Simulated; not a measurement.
Nb$_{3}$Si, DFT, LDA, all-electron LAPW, scalar-relativistic, run on 1 thread of Arm Neoverse V2 on a shared host.

The geometry is COD entry 1538028, unchecked; take it as a test cell. The listed cell was then made from it by scaling, straining or moving an atom.

Command: `dft run input.yaml --threads 1 --pin off --max-ram 4096MiB --backend cpu --events-out ev --progress --plain --runs-dir out`

```yaml
crystal:
  lattice:
    - [4.22, 0.0, 0.0]
    - [0.0, 4.22, 0.0]
    - [0.0, 0.0, 4.1356]
  atoms:
    - { symbol: Nb, position: [0.0, 0.5, 0.5] }
    - { symbol: Nb, position: [0.5, 0.0, 0.5] }
    - { symbol: Nb, position: [0.5, 0.5, 0.0] }
    - { symbol: Si, position: [0.0, 0.0, 0.0] }
kpoints:
  mp_grid: { grid: [8, 8, 8] }
  band_path:
    path:
      - [0.0, 0.0, 0.0]
      - [0.0, 0.5, 0.0]
      - [0.5, 0.5, 0.0]
      - [0.0, 0.0, 0.0]
      - [0.0, 0.0, 0.5]
      - [0.0, 0.5, 0.5]
      - [0.5, 0.5, 0.5]
      - [0.0, 0.0, 0.5]
      - [0.0, 0.5, 0.0]
    npoints: 5
scf:
  occupations: { method: fermi_dirac, width: 0.05 }
hamiltonian:
  xc: lda
  pseudopotentials: { kind: all_electron, lapw: { basis_error: 0.001 } }
output:
  forces: true
  stress: true
  eigenvalues: true
```

Q: How large is the problem that the program sets up?

A: 75 irreducible k-points, 477 plane waves at Γ, 49 bands.

Q: About how long does it take, and how much memory does it use?

A: 81 s of wall time for 11 SCF iterations, with a peak of 0.67 GiB. Times on shared machines scatter by tens of per cent.
